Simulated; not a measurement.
The cell is COD entry 1522791, as deposited and not checked against the literature; nothing was relaxed. It is an old determination, and later ones may differ. The listed cell was then made from it by scaling, straining or moving an atom.

An input for LaMg3: DFT, LDA, PAW with the program's default frozen-core files, scalar-relativistic. The PAW files were made with PBE; their cores are remade for this functional.

Command: `dft run input.yaml --threads 1 --pin off --max-ram 4096MiB --backend cpu --events-out ev --progress --plain --runs-dir out` The run took 8.5 s on 1 thread of AMD EPYC 7R43 64-Core Processor (Zen 3), on a shared host, peak memory 0.49 GiB.

```yaml
crystal:
  lattice:
    - [0.0, 3.7713119814, 3.7713119814]
    - [3.7713119814, 0.0, 3.7713119814]
    - [3.7713119814, 3.7713119814, 0.0]
  atoms:
    - { symbol: La, position: [0.0, 0.0, 0.0] }
    - { symbol: Mg, position: [0.5, 0.5, 0.5] }
    - { symbol: Mg, position: [0.25, 0.25, 0.25] }
    - { symbol: Mg, position: [0.75, 0.75, 0.75] }
kpoints:
  mp_grid: { grid: [9, 9, 9] }
scf:
  occupations: { method: fermi_dirac, width: 0.03 }
hamiltonian:
  xc: lda
  pseudopotentials: { kind: paw }
output:
  forces: true
  stress: true
  eigenvalues: true
  efg: { contact_densities: true }
```

Set-up and iterations as logged by the program (the results part is left out, to be predicted):

```
Engine: dft
Pseudopotentials: kind: paw
Pseudopotential: La, paw, valence charge 11, recommended cutoff 420 eV (normal)
Pseudopotential: Mg, paw, valence charge 10, recommended cutoff 420 eV (normal)
Functional definition: SPW92
  exchange = slater_x
  correlation = pw_c
Crystal: 4 atoms, lattice volume = 107.277 Å³
Basis set: ecut = 420 eV, 2085 PW (Γ)
Bands: 25, of which v1, the nominal top of the filled ones, is band 21 counted from 1 (20 counted from 0)
Symmetry: 48 space group operations
Space group: Fm-3m (ITA 225), of the structure as read, at distance tolerance 4.8e-5 Å
k-points: 35 of 729
Non-local potential: La, projectors of the file, l = 0: 3, l = 1: 2, l = 2: 2, l = 3: 3
Non-local potential: Mg, projectors of the file, l = 0: 3, l = 1: 2, l = 2: 1
PAW form: soft (Blöchl's): semilocal exchange-correlation on the pseudo side does not see the compensation charge
PAW frozen core: La, regenerated for the run's functional, and the local potential with it (the file was generated under x = pbe(κ = 0.804, μ = 0.2195149727645171), c = pbe(β = 0.06672455060314922))
PAW frozen core: Mg, regenerated for the run's functional, and the local potential with it (the file was generated under x = pbe(κ = 0.804, μ = 0.2195149727645171), c = pbe(β = 0.06672455060314922))
PAW one-centre angular grid: La, 590 points (default); XC on 64 Gauss nodes
PAW one-centre angular grid: Mg, 110 points (default); XC on 64 Gauss nodes
Initial density: superposition of atomic densities (neutral atoms: chi_scale 0, normalization atom), corrected by the library's trained network
Initial wavefunctions: pseudopotential atomic-orbital guess
Functional: x = slater, c = lda
SCF iter   1: F=—  HF=-11781.385475 eV  |F-HF|=—  |Δ(HF+E_count)|=         —  Δρ=5.88e-3  dr2=1.77e-2  ethr=1.77e-3  ⟨swp⟩=5.5  Hψ=3507  notcnv=0
SCF iter   2: F=—  HF=-11781.372671 eV  |F-HF|=—  |Δ(HF+E_count)|=   1.28e-2  Δρ=2.23e-3  dr2=2.87e-3  ethr=4.31e-5  ⟨swp⟩=3.0  Hψ=2162  notcnv=0
SCF iter   3: F=—  HF=-11781.371711 eV  |F-HF|=—  |Δ(HF+E_count)|=   9.60e-4  Δρ=6.23e-4  dr2=4.87e-4  ethr=6.99e-6  ⟨swp⟩=3.2  Hψ=1857  notcnv=0  defer=2
SCF iter   4: F=—  HF=-11781.371677 eV  |F-HF|=—  |Δ(HF+E_count)|=   3.41e-5  Δρ=1.30e-4  dr2=2.22e-5  ethr=1.19e-6  ⟨swp⟩=2.0  Hψ=1021  notcnv=0
SCF iter   5: F=—  HF=-11781.371671 eV  |F-HF|=—  |Δ(HF+E_count)|=   6.26e-6  Δρ=3.42e-5  dr2=1.86e-6  ethr=5.43e-8  ⟨swp⟩=2.0  Hψ=1180  notcnv=0
SCF iter   6: F=—  HF=-11781.371670 eV  |F-HF|=—  |Δ(HF+E_count)|=   3.32e-7  Δρ=1.25e-5  dr2=2.52e-7  ethr=4.53e-9  ⟨swp⟩=2.0  Hψ=1145  notcnv=0
SCF iter   7: F=-11781.371670 eV  HF=-11781.371670 eV  |F-HF|=4.20e-10  |Δ(HF+E_count)|=   3.91e-8  Δρ=1.28e-6  dr2=1.63e-9  ethr=2.44e-10  ⟨swp⟩=7.2  Hψ=3918  notcnv=0
```

Problem. What pressure will this run report?

Solution. -3.01 GPa (positive in compression).
